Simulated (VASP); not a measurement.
# TePd (P6_3/mmc) in VASP: core levels with PBEsol

Aim: the core levels of TePd with PBEsol.

All numbers are computed with VASP 6.6.1; they aren't measurements. Logs are shortened: lines on timing, memory, paths and dates and some standing lists are left out, and cuts for length are marked.

**1. The structure**

The structure is hexagonal, space group P6_3/mmc (No. 194). The conventional cell has a = 4.152 Å, b = 4.152 Å, c = 5.672 Å, α = 90.00°, β = 90.00°, γ = 120.00°. Te (site symmetry -6m2) has 6 Pd at 2.79 Å as nearest neighbours. Pd (site symmetry -3m) is surrounded by 6 Te at 2.79 Å and 2 Pd at 2.84 Å.

**2. Core levels, PBEsol, collinear spin, ferromagnetic start**

The input, INCAR:

```
SYSTEM = TePd
PREC = Accurate
ENCUT = 520
EDIFF = 1E-6
ISMEAR = 1
SIGMA = 0.1
LREAL = .False.
LASPH = .True.
NELM = 100
ALGO = Normal
ISIF = 2
LWAVE = .False.
LCHARG = .False.
ISPIN = 2
MAGMOM = 0 0 0 0 0 0 0 0 2 2 2 2 2 2 2 2
LORBIT = 11
LMAXMIX = 4
GGA = PS
ICORELEVEL = 1
KPAR = 4
```

The input, KPOINTS:

```
Automatic mesh
0
Gamma
  8 8 6
  0 0 0
```

The input, POSCAR:

```
TePd
1.0
   -2.0760500000      3.5958240790      5.6719000000
    4.1521000000      0.0000000000      5.6719000000
    4.1521000000      7.1916481580      0.0000000000
Te Pd
8 8
Direct
    0.2916666667      0.9583333333      0.1875000000
    0.2916666667      0.9583333333      0.6875000000
    0.7916666667      0.4583333333      0.4375000000
    0.7916666667      0.4583333333      0.9375000000
    0.2083333333      0.5416666667      0.0625000000
    0.2083333333      0.5416666667      0.5625000000
    0.7083333333      0.0416666667      0.3125000000
    0.7083333333      0.0416666667      0.8125000000
    0.0000000000      0.0000000000      0.0000000000
    0.0000000000      0.0000000000      0.5000000000
    0.5000000000      0.5000000000      0.2500000000
    0.5000000000      0.5000000000      0.7500000000
    0.2500000000      0.2500000000      0.8750000000
    0.2500000000      0.2500000000      0.3750000000
    0.7500000000      0.7500000000      0.1250000000
    0.7500000000      0.7500000000      0.6250000000
```

Potentials or basis: VASP PAW PBE potentials, release 64 (Te, Pd).

Command:

```sh
$ cat potpaw_PBE.64/Te/POTCAR potpaw_PBE.64/Pd/POTCAR > POTCAR
$ mpirun -np 4 vasp_std > vasp.out
```

OUTCAR:

```text
SYSTEM = TePd
   PREC = Accurate
   ENCUT = 520
   EDIFF = 1E-6
   ISMEAR = 1
   LREAL = .False.
   LASPH = .True.
   NELM = 100
   ISIF = 2
   ISPIN = 2
   LORBIT = 11
   GGA = PS

 ion  position               nearest neighbor table
   1  0.292  0.958  0.188-  11 2.79  15 2.79  13 2.79   9 2.79  14 2.79  10 2.79
   2  0.292  0.958  0.688-  12 2.79  16 2.79  14 2.79  10 2.79   9 2.79  13 2.79
   3  0.792  0.458  0.438-  10 2.79  14 2.79  11 2.79  15 2.79  12 2.79  16 2.79
   4  0.792  0.458  0.938-   9 2.79  13 2.79  12 2.79  16 2.79  15 2.79  11 2.79
   5  0.208  0.542  0.062-   9 2.79  15 2.79  14 2.79  11 2.79  12 2.79  13 2.79
   6  0.208  0.542  0.562-  10 2.79  16 2.79  13 2.79  12 2.79  14 2.79  11 2.79
   7  0.708  0.042  0.312-  11 2.79  14 2.79  10 2.79  16 2.79  15 2.79   9 2.79
   8  0.708  0.042  0.812-  12 2.79  13 2.79   9 2.79  15 2.79  10 2.79  16 2.79
   9  0.000  0.000  0.000-   4 2.79   5 2.79   1 2.79   8 2.79   7 2.79   2 2.79  13 2.84  15 2.84
[... 11 lines left out ...]
  15  0.750  0.750  0.125-   1 2.79   5 2.79   3 2.79   8 2.79   7 2.79   4 2.79   9 2.84  11 2.84

  16  0.750  0.750  0.625-   2 2.79   6 2.79   4 2.79   7 2.79   3 2.79   8 2.79  10 2.84  12 2.84

  LATTYP: Found a base centered monoclinic cell.
 ALAT       =    12.0798068217
 B/A-ratio  =     0.5953446329
 C/A-ratio  =     0.6874447682
 COS(beta)  =    -0.3437223841

  Lattice vectors:

 A1 = (   2.0760500000,  -3.5958240790,  -5.6719000000)
 A2 = (  -4.1521000000,   0.0000000000,  -5.6719000000)
 A3 = (   4.1521000000,   7.1916481580,   0.0000000000)

Analysis of symmetry for initial positions (statically):
=====================================================================
 Subroutine PRICEL returns following result:

  LATTYP: Found a hexagonal cell.
 ALAT       =     4.1521000000
 C/A-ratio  =     1.3660316467
[... 12 lines left out ...]
 Subroutine GETGRP returns: Found  4 space group operations
 (whereof  2 operations were pure point group operations)
 out of a pool of  4 trial point group operations.

The static configuration has the point symmetry S_2 .
 The point group associated with its full space group is C_2h.

Analysis of symmetry for dynamics (positions and initial velocities):
=====================================================================
 Subroutine PRICEL returns following result:

  LATTYP: Found a hexagonal cell.
 ALAT       =     4.1521000000
 C/A-ratio  =     1.3660316467
[... 12 lines left out ...]
 Subroutine GETGRP returns: Found  4 space group operations
 (whereof  2 operations were pure point group operations)
 out of a pool of  4 trial point group operations.

The dynamic configuration has the point symmetry S_2 .
 The point group associated with its full space group is C_2h.

Analysis of structural, dynamic, and magnetic symmetry:
[... 211 lines left out ...]
       3d   -316.1250  4s    -75.6529  4p    -41.3883

 E-fermi :   9.0778     XC(G=0): -11.2812

 val. band max:        9.0727960763   @ k =   0.5000   0.3750   0.5000
 cond. band min:       9.0793395257   @ k =   0.5000   0.1250   0.3333
 fundamental gap:      0.0065434494
 Fermi energy:         9.0778073076

 spin component 1

 k-point     1 :       0.0000    0.0000    0.0000
  band No.  band energies     occupation
      1      -4.4380      1.00000
      2      -3.0055      1.00000
      3      -3.0055      1.00000
      4      -2.7662      1.00000
      5      -2.7662      1.00000
      6      -2.5757      1.00000
[... 1885 lines left out ...]
     75      12.6868      0.00000
     76      12.9486      0.00000

 [... further k-points ...]

 spin component 2

 k-point     1 :       0.0000    0.0000    0.0000
  band No.  band energies     occupation
      1      -4.4380      1.00000
      2      -3.0055      1.00000
      3      -3.0055      1.00000
      4      -2.7662      1.00000
      5      -2.7662      1.00000
      6      -2.5757      1.00000
[... 1885 lines left out ...]
     75      12.6868      0.00000
     76      12.9486      0.00000

 [... further k-points ...]

 [bands above 76 left out]

------------------------ aborting loop because EDIFF is reached ----------------------------------------

  FORCE on cell =-STRESS in cart. coord.  units (eV):
  Direction    XX          YY          ZZ          XY          YZ          ZX
  --------------------------------------------------------------------------------------
  -------------------------------------------------------------------------------------
  Total       -1.1057824     -1.1210958     -3.1280995     -0.0132618     -0.0711630     -0.0410861
  in kB       -5.2302864     -5.3027178    -14.7957284     -0.0627274     -0.3365967     -0.1943347
  external PRESSURE =      -8.4429108 kB  Pullay stress =       0.0000000 kB

 VOLUME and BASIS-vectors are now :
 -----------------------------------------------------------------------------
  energy-cutoff  :      520.00
  volume of cell :      338.73
      direct lattice vectors                 reciprocal lattice vectors
    -2.076050000  3.595824079  5.671900000    -0.120420992  0.069525092  0.088153881
     4.152100000  0.000000000  5.671900000     0.120420992 -0.069525092  0.088153881
     4.152100000  7.191648158  0.000000000     0.060210496  0.104287638 -0.044076941

 POSITION                                       TOTAL-FORCE (eV/Angst)
 -----------------------------------------------------------------------------------
      4.15210      2.39722      7.08988         0.001309     -0.000756     -0.000000
      6.22815      5.99304      7.08988         0.001309     -0.000756     -0.000000
      2.07605      5.99304      7.08988         0.001309     -0.000756     -0.000000
      4.15210      9.58886      7.08988         0.001309     -0.000756     -0.000000
      2.07605      1.19861      4.25393        -0.001309      0.000756     -0.000000
      4.15210      4.79443      4.25393        -0.001309      0.000756     -0.000000
[... 8 lines left out ...]
      2.07605      3.59582      8.50785        -0.000000      0.000000     -0.000000
      4.15210      7.19165      8.50785        -0.000000      0.000000      0.000000
 -----------------------------------------------------------------------------------
    total drift:                               -0.000000     -0.000000      0.000000

  FREE ENERGIE OF THE ION-ELECTRON SYSTEM (eV)
  ---------------------------------------------------
  free  energy   TOTEN  =       -82.0387496962 eV

  energy  without entropy=      -82.0375685069  energy(sigma->0) =      -82.03835597

 total charge

# of ion       s       p       d       tot
------------------------------------------
    1        1.401   1.823   0.078   3.301
    2        1.401   1.823   0.078   3.301
    3        1.401   1.823   0.078   3.301
    4        1.401   1.823   0.078   3.301
    5        1.401   1.823   0.078   3.301
    6        1.401   1.823   0.078   3.301
[... 8 lines left out ...]
   15        0.422   0.466   8.610   9.498
   16        0.422   0.466   8.610   9.498
--------------------------------------------------
tot         14.588  18.309  69.500 102.396

 magnetization (x)

# of ion       s       p       d       tot
------------------------------------------
    1        0.000   0.000   0.000   0.000
    2        0.000   0.000   0.000   0.000
    3        0.000   0.000   0.000   0.000
    4        0.000   0.000   0.000   0.000
    5        0.000   0.000   0.000   0.000
    6        0.000   0.000   0.000   0.000
[... 8 lines left out ...]
   15       -0.000  -0.000  -0.000  -0.000
   16       -0.000  -0.000  -0.000  -0.000
--------------------------------------------------
tot         -0.000   0.000   0.000  -0.000
```

OSZICAR:

```text
N       E                     dE             d eps       ncg     rms          rms(c)
DAV:   1     0.751683931861E+03    0.75168E+03   -0.56560E+04 38304   0.137E+03
DAV:   2    -0.329830842108E+02   -0.78467E+03   -0.74444E+03 42076   0.281E+02
DAV:   3    -0.787288169918E+02   -0.45746E+02   -0.44065E+02 44584   0.632E+01
DAV:   4    -0.797032583664E+02   -0.97444E+00   -0.96943E+00 43272   0.942E+00
DAV:   5    -0.797272875987E+02   -0.24029E-01   -0.24018E-01 44560   0.151E+00    0.378E+01
DAV:   6    -0.815009280507E+02   -0.17736E+01   -0.68551E+00 41876   0.999E+00    0.200E+01
DAV:   7    -0.820554855089E+02   -0.55456E+00   -0.21184E+00 40928   0.668E+00    0.995E+00
DAV:   8    -0.820392063621E+02    0.16279E-01   -0.71339E-01 40796   0.366E+00    0.385E+00
DAV:   9    -0.820313463938E+02    0.78600E-02   -0.54570E-02 43648   0.708E-01    0.128E+00
DAV:  10    -0.820366380994E+02   -0.52917E-02   -0.15913E-02 41684   0.585E-01    0.667E-01
DAV:  11    -0.820388022825E+02   -0.21642E-02   -0.48472E-03 41976   0.215E-01    0.230E-01
DAV:  12    -0.820387574472E+02    0.44835E-04   -0.28608E-04 43120   0.463E-02    0.671E-02
DAV:  13    -0.820387527532E+02    0.46940E-05   -0.19414E-05 41876   0.166E-02    0.307E-02
DAV:  14    -0.820387507085E+02    0.20448E-05   -0.15674E-05 41796   0.129E-02    0.242E-02
DAV:  15    -0.820387496924E+02    0.10160E-05   -0.80866E-07 24044   0.416E-03    0.383E-03
DAV:  16    -0.820387496962E+02   -0.37835E-08   -0.10492E-07 21584   0.112E-03
   1 F= -.82038750E+02 E0= -.82038356E+02  d E =-.118119E-02  mag=    -0.0000
```

stdout:

```text
POSCAR found type information on POSCAR TePd
 POSCAR found :  2 types and      16 ions
 scaLAPACK will be used
 -----------------------------------------------------------------------------
|                                                                             |
|                                                                             |
|     You enforced a specific xc type in the INCAR file but a different       |
|     I HOPE YOU KNOW WHAT YOU ARE DOING!                                     |
|                                                                             |
 -----------------------------------------------------------------------------

 LDA part: xc-table for (Slater+PW92), standard interpolation
 POSCAR, INCAR and KPOINTS ok, starting setup
 FFT: planning ... GRIDC
 FFT: planning ... GRID_SOFT
 FFT: planning ... GRID
 WAVECAR not read
 entering main loop
```

Wall time 43 min (4 MPI ranks of Intel Xeon Platinum 8488C (Sapphire Rapids), shared host); peak memory 3.6 GiB.

Results:

```
Free energy                                           : -82.0387 eV
Pressure                                              : -0.8 GPa
Band gap on the k mesh                                : none (metal or under the smearing width)
Net moment                                            : 0.00 μB per cell
Valence electrons inside the program's atomic spheres : Te 3.30; Pd 9.50
```

Core levels (eV, on the scale of the bands):
```
atom                                                                                                levels
1 Te  1s -31607.8, 2s -4835.3, 2p -4338.7, 3s -951.5, 3p -790.2, 3d -546.4, 4s -151.0, 4p -101.0, 4d -28.3
2 Te  1s -31607.8, 2s -4835.3, 2p -4338.7, 3s -951.5, 3p -790.2, 3d -546.4, 4s -151.0, 4p -101.0, 4d -28.3
3 Te  1s -31607.8, 2s -4835.3, 2p -4338.7, 3s -951.5, 3p -790.2, 3d -546.4, 4s -151.0, 4p -101.0, 4d -28.3
4 Te  1s -31607.8, 2s -4835.3, 2p -4338.7, 3s -951.5, 3p -790.2, 3d -546.4, 4s -151.0, 4p -101.0, 4d -28.3
5 Te  1s -31607.8, 2s -4835.3, 2p -4338.7, 3s -951.5, 3p -790.2, 3d -546.4, 4s -151.0, 4p -101.0, 4d -28.3
6 Te  1s -31607.8, 2s -4835.3, 2p -4338.7, 3s -951.5, 3p -790.2, 3d -546.4, 4s -151.0, 4p -101.0, 4d -28.3
```

Caveat: the PAW data sets were made with another functional, which shifts forces and pressure a little. The run has no spin-orbit coupling, so splittings on Te are missing.
